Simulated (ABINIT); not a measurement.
# HfRu (Pm-3m) in ABINIT: a series of runs, part 2 of 2

ABINIT 10.8.3 (patched build). The steps go on from the part before.

## Step 3: Single point, LDA, spin-orbit coupling, no magnetisation (cell relaxed)

run.abi reads:

```
pp_dirpath "./"
pseudos "Hf.LDA_PW-JTH.xml, Ru.LDA_PW-JTH.xml"

acell 3*1.0 Angstrom
rprim
     3.1803694000     0.0000000000     0.0000000000
     0.0000000000     3.1803694000     0.0000000000
     0.0000000000     0.0000000000     3.1803694000
ntypat 2
znucl 72 44
natom 2
typat 1 2
xred
     0.0000000000     0.0000000000     0.0000000000
     0.5000000000     0.5000000000     0.5000000000
chkprim 0
chksymtnons 0
tolsym 1.0e-6

ecut 17.0
pawecutdg 34.0

kptopt 4
ngkpt 6 6 6
nshiftk 1
shiftk 0.0 0.0 0.0

ixc 7

nband 36
occopt 3
tsmear 0.05 eV

nspinor 2
nspden 1
pawspnorb 1

nstep 100
tolvrs 1.0e-9

iomode 3
prtwf 0
prteig 0
prtebands 0
enunit 1
prtvol 2
prtden 1
prtvha 1
prtvclmb 1
prtpot 1
```

Potentials or basis: JTH PAW LDA v2.0.

The run is started by

```bash
> abinit run.abi > log 2>&1
```

run.abo:

```text
.Version 10.8.3 of ABINIT
 Symmetries : space group P4 3 2 (#207); Bravais cP (primitive cubic)
================================================================================
 Values of the parameters that define the memory need of the present run
     intxc =       0    ionmov =       0      iscf =      17    lmnmax =      18
     lnmax =       6     mgfft =      24  mpssoang =       3    mqgrid =    3001
     natom =       2  nloc_mem =       2    nspden =       1   nspinor =       2
    nsppol =       1      nsym =      24    n1xccc =       1    ntypat =       2
    occopt =       3   xclevel =       1
       mpw =         739          nfft =       13824          nkpt =          20
 PAW method is used; the additional fine FFT grid is defined by:
   mgfftf=        32    nfftf =     32768
================================================================================
================================================================================

--------------------------------------------------------------------------------
------------- Echo of variables that govern the present computation ------------
--------------------------------------------------------------------------------
 -outvars: echo values of preprocessed input variables --------
            acell      1.8897261259E+00  1.8897261259E+00  1.8897261259E+00 Bohr
              amu      1.78490000E+02  1.01070000E+02
          chkprim           0
      chksymtnons           0
             ecut      1.70000000E+01 Hartree
           enunit           1
              ixc           7
           kptopt           4
         kptrlatt        6    0    0      0    6    0      0    0    6
          kptrlen      3.60601629E+01
            natom           2
            nband          36
            ngfft          24      24      24
          ngfftdg          32      32      32
             nkpt          20
          nspinor           2
            nstep         100
             nsym          24
           ntypat           2
           occopt           3
        pawcpxocc           2
        pawecutdg      3.40000000E+01 Hartree
        pawspnorb           1
        prtebands           0
           prteig           0
           prtpot           1
         prtvclmb           1
           prtvha           1
           prtvol           2
            prtwf           0
            rprim      3.1803694000E+00  0.0000000000E+00  0.0000000000E+00
                       0.0000000000E+00  3.1803694000E+00  0.0000000000E+00
                       0.0000000000E+00  0.0000000000E+00  3.1803694000E+00
          spgroup         207
           tolsym      1.00000000E-06
           tolvrs      1.00000000E-09
           tsmear      1.83746611E-03 Hartree
            typat      1  2
           useylm           1
           xangst      0.0000000000E+00  0.0000000000E+00  0.0000000000E+00
                       1.5901847000E+00  1.5901847000E+00  1.5901847000E+00
            xcart      0.0000000000E+00  0.0000000000E+00  0.0000000000E+00
                       3.0050135726E+00  3.0050135726E+00  3.0050135726E+00
             xred      0.0000000000E+00  0.0000000000E+00  0.0000000000E+00
                       5.0000000000E-01  5.0000000000E-01  5.0000000000E-01
            znucl       72.00000   44.00000

[... 259 lines left out ...]
    2     -0.00000000000000    -0.00000000000000    -0.00000000000000
 frms,max,avg= 0.0000000E+00 0.0000000E+00   0.000E+00  0.000E+00  0.000E+00 h/b

 cartesian forces (eV/Angstrom) at end:
    1     -0.00000000000000    -0.00000000000000    -0.00000000000000
    2     -0.00000000000000    -0.00000000000000    -0.00000000000000
 frms,max,avg= 0.0000000E+00 0.0000000E+00   0.000E+00  0.000E+00  0.000E+00 e/A
 length scales=  1.889726125908  1.889726125908  1.889726125908 bohr
              =  1.000000000000  1.000000000000  1.000000000000 angstroms
 Fermi (or HOMO) energy (eV) =   5.25247   Average Vxc (eV)= -12.89296
 Eigenvalues (   eV  ) for nkpt=  20  k points:
 kpt#   1, nband= 36, wtk=  0.00463, kpt=  0.0000  0.0000  0.0000 (reduced coord)
 -67.35031  -67.35031  -56.61908  -56.61908  -39.66131  -39.66131  -36.32182  -36.32182
 -36.32182  -36.32182  -29.98780  -29.98780  -22.89523  -22.89523  -22.89523  -22.89523
  -2.90578   -2.90578   -0.12583   -0.12583   -0.12583   -0.12583    3.34557    3.34557
   3.34557    3.34557    3.57403    3.57403    7.31929    7.31929    7.31929    7.31929
  10.96079   10.96079   10.96309   11.00621
 kpt#   2, nband= 36, wtk=  0.02778, kpt=  0.1667  0.0000  0.0000 (reduced coord)
 -67.34838  -67.34838  -56.61489  -56.61489  -39.66537  -39.66537  -36.33812  -36.33812
 -36.31755  -36.31755  -30.01237  -30.01237  -22.99969  -22.99969  -22.89309  -22.89309
  -2.26896   -2.26896    0.16794    0.16794    0.34334    0.34334    3.27506    3.27506
   3.39131    3.39131    3.64608    3.64608    6.61306    6.61306    7.53243    7.53243
   9.05575    9.05575    9.47036    9.47039
 kpt#   3, nband= 36, wtk=  0.02778, kpt=  0.3333  0.0000  0.0000 (reduced coord)
 -67.34450  -67.34450  -56.60652  -56.60652  -39.67368  -39.67368  -36.37018  -36.37018
 -36.30897  -36.30897  -30.06255  -30.06255  -23.19853  -23.19853  -22.88873  -22.88873
  -0.64768   -0.64768    0.96536    0.96536    1.24029    1.24029    3.18566    3.18566
   3.39633    3.39633    3.99231    3.99231    5.08526    5.08526    7.17189    7.17189
[... 88 lines left out ...]
   1.16997    1.16997    1.53694    1.53694    2.08407    2.08407    2.44967    2.44967
   2.95767    2.95767    3.98172    3.98172    5.60694    5.60694    6.24201    6.24201
   9.32809    9.32809   10.72207   10.72207
 kpt#  19, nband= 36, wtk=  0.02778, kpt=  0.5000  0.5000  0.3333 (reduced coord)
 -67.33061  -67.33061  -56.56575  -56.56575  -39.72073  -39.72073  -36.42104  -36.42104
 -36.39446  -36.39446  -30.20062  -30.20062  -23.37359  -23.37359  -23.28503  -23.28503
   1.43057    1.43057    1.86900    1.86900    1.89461    1.89461    2.02612    2.02612
   4.02524    4.02524    4.11098    4.11098    5.24458    5.24458    5.77577    5.77577
  10.10205   10.10205   11.64664   11.64665
 kpt#  20, nband= 36, wtk=  0.00463, kpt=  0.5000  0.5000  0.5000 (reduced coord)
 -67.32894  -67.32894  -56.56071  -56.56071  -39.72516  -39.72516  -36.41209  -36.41209
 -36.41209  -36.41209  -30.22884  -30.22884  -23.37612  -23.37612  -23.37612  -23.37612
   1.81511    1.81511    2.26327    2.26327    2.26327    2.26327    3.14047    3.14047
   3.31359    3.31359    3.31359    3.31359    5.26675    5.26675    5.26675    5.26675
  11.71147   11.71147   11.71184   11.71959
 Total charge density [el/Bohr^3]
)     Maximum=    1.5323E+00  at reduced coord.    0.5000    0.5000    0.5000
)Next maximum=    1.4984E+00  at reduced coord.    0.5000    0.5000    0.5313
)     Minimum=    2.7639E-02  at reduced coord.    0.5000    0.0000    0.0000
)Next minimum=    2.7639E-02  at reduced coord.    0.0000    0.5000    0.0000
   Integrated=    2.8000E+01

--- !EnergyTerms
iteration_state     : {dtset: 1, }
comment             : Components of total free energy in Hartree
kinetic             :  1.71205162613800E+01
hartree             :  2.18172185282936E+01
xc                  : -1.29230170246381E+01
Ewald energy        : -1.20037927401969E+02
psp_core            :  1.58514756698231E+01
local_psp           : -5.45255952308088E+01
PAW spherical_terms : -1.36109826422678E+01
internal            : -1.46308311840187E+02
'-kT*entropy'       : -3.57426614791291E-04
total_energy        : -1.46308669266802E+02
total_energy_eV     : -3.98126171055443E+03
...

--- !EnergyTermsDC
iteration_state     : {dtset: 1, }
comment             : '"Double-counting" decomposition of free energy'
band_energy         : -2.20803124260991E+01
Ewald energy        : -1.20037927401969E+02
psp_core            :  1.58514756698231E+01
xc_dc               : -2.55776574761858E+01
PAW spherical_terms :  5.53610486571120E+00
internal            : -1.46308316768719E+02
'-kT*entropy'       : -3.57426614791291E-04
total_energy_dc     : -1.46308674195334E+02
total_energy_dc_eV  : -3.98126184466663E+03
...

--- !EnergyTermsWithPAWCore
iteration_state     : {dtset: 1, }
comment             : 'Components of total free energy, including PAW core contributions'
Total energy        : -1.95962624242795E+04
Total energy DC     : -1.95962624292080E+04
Total energy (eV)   : -5.33241465804673E+05
Total energy DC (eV): -5.33241465938785E+05
...

 Cartesian components of stress tensor (hartree/bohr^3)
  sigma(1 1)=  7.65394388E-06  sigma(3 2)=  0.00000000E+00
  sigma(2 2)=  7.65394388E-06  sigma(3 1)=  0.00000000E+00
  sigma(3 3)=  7.65394388E-06  sigma(2 1)=  0.00000000E+00

-Cartesian components of stress tensor (GPa)         [Pressure= -2.2519E-01 GPa]
- sigma(1 1)=  2.25186804E-01  sigma(3 2)=  0.00000000E+00
- sigma(2 2)=  2.25186804E-01  sigma(3 1)=  0.00000000E+00
- sigma(3 3)=  2.25186804E-01  sigma(2 1)=  0.00000000E+00

== END DATASET(S) ==============================================================
================================================================================

 -outvars: echo values of variables after computation  --------
            acell      1.8897261259E+00  1.8897261259E+00  1.8897261259E+00 Bohr
           etotal     -1.4630867420E+02
            fcart     -0.0000000000E+00 -0.0000000000E+00 -0.0000000000E+00
                      -0.0000000000E+00 -0.0000000000E+00 -0.0000000000E+00
            rprim      3.1803694000E+00  0.0000000000E+00  0.0000000000E+00
                       0.0000000000E+00  3.1803694000E+00  0.0000000000E+00
                       0.0000000000E+00  0.0000000000E+00  3.1803694000E+00
           strten      7.6539438836E-06  7.6539438836E-06  7.6539438836E-06
                       0.0000000000E+00  0.0000000000E+00  0.0000000000E+00
           xangst      0.0000000000E+00  0.0000000000E+00  0.0000000000E+00
                       1.5901847000E+00  1.5901847000E+00  1.5901847000E+00
             xred      0.0000000000E+00  0.0000000000E+00  0.0000000000E+00
                       5.0000000000E-01  5.0000000000E-01  5.0000000000E-01
 Calculation completed.
```

What came out:

```
Free energy                                           : -3981.2618 eV
Pressure                                              : -0.2 GPa
Band gap on the k mesh                                : none (metal or under the smearing width)
Valence electrons inside the program's atomic spheres : Hf 9.65; Ru 13.81
```

Levels at points of the mesh, in eV from the Fermi level:
```tsv
k point	band 26	band 27	band 28	band 29	band 30	band 31
(0.00, 0.00, 0.00)	-1.91	-1.68	-1.68	2.07	2.07	2.07
(0.50, 0.00, 0.00)	-1.82	-1.19	-1.19	-1.03	-1.03	1.22
(0.50, 0.50, 0.00)	-0.07	0.68	0.68	1.16	1.16	1.70
(0.50, 0.50, 0.50)	-1.94	-1.94	-1.94	0.01	0.01	0.01
```
